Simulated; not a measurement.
EuSi (Cmcm); field of 500 T on the spins.

```
Eu Si
1.0
     2.30182   -5.54670    0.00000
     2.30182    5.54670    0.00000
     0.00000    0.00000    3.94655
Eu Si
2 2
Direct
  0.14181 0.85819 0.75000
  0.85819 0.14181 0.25000
  0.43493 0.56507 0.75000
  0.56507 0.43493 0.25000
```

The source of the geometry is a structure from the Materials Project; atoms and cell stay fixed.

Functional, mesh and filling: PBE, 7×7×7 k mesh, Fermi–Dirac smearing of 0.05 eV. PAW means the program on its default frozen-core files. Site moments are integrated in spheres about the atoms. Start moments (μB): Eu1 6.8, Eu2 6.8.

Iteration by iteration:

```
iteration  Harris–Foulkes energy less the last (meV)  density residual (eV)   M (μB)  ∫|m| (μB)
        1                                   4393.415                4.1e+00  14.6457    14.8452
        2                                  17337.803                1.0e+00  14.1402    14.3353
        3                                   9257.677                1.2e+00  14.2681    14.4962
        4                                   4760.778                3.4e+01  11.8477    12.0169
        5                                   3071.339                7.2e-01  14.2856    14.4786
        6                                   1845.603                1.1e+00  14.3314    14.5349
        7                                    702.718                5.2e-01  14.2899    14.4783
        8                                    340.547                3.0e-01  14.0911    14.2362
        9                                    178.885                3.2e-01  14.2922    14.4795
       10                                    109.990                6.2e-04  14.2272    14.3910
       11                                     -1.814                3.5e-02  14.2321    14.4020
       12                                     -0.867                9.8e-03  14.2484    14.4292
       13                                      0.003                3.8e-05  14.2605    14.4491
       14                                      0.000                5.4e-06  14.2611    14.4510
       15                                     -0.001                2.4e-07  14.2609    14.4510
       16                                      0.000                9.7e-08  14.2608    14.4510
       17                                      0.000                2.9e-09  14.2608    14.4511
       18                                      0.000                7.1e-11  14.2608    14.4511
```

Site moments (μB): Eu1 6.77, Eu2 6.77, Si3 -0.04, Si4 -0.04. Cell moment 14.26 μB.

Without U a semilocal functional puts the f levels too near the Fermi level, which can change moments and the order of magnetic states; site and cell moments are spin moments. Spin–orbit coupling is left out although heavy atoms are present. With open f shells a run can end in a state that isn't the lowest. These are results for the start and cell typed. The real compound can order otherwise, in a larger cell, or not at all, since semilocal functionals without spin fluctuations often overstate magnetism; near a collapse of the moment, mesh and smearing move it by tens of per cent.

The run behind this (4 atoms in its input) needed 30 s of wall time on 2 threads of Arm Neoverse V1, with a peak memory of 0.62 GiB. Command: `dft run input.yaml --threads 2 --pin off --max-ram 6144MiB --backend cpu --events-out ev --progress --plain --runs-dir out`. The host was shared, and the program was a development build.
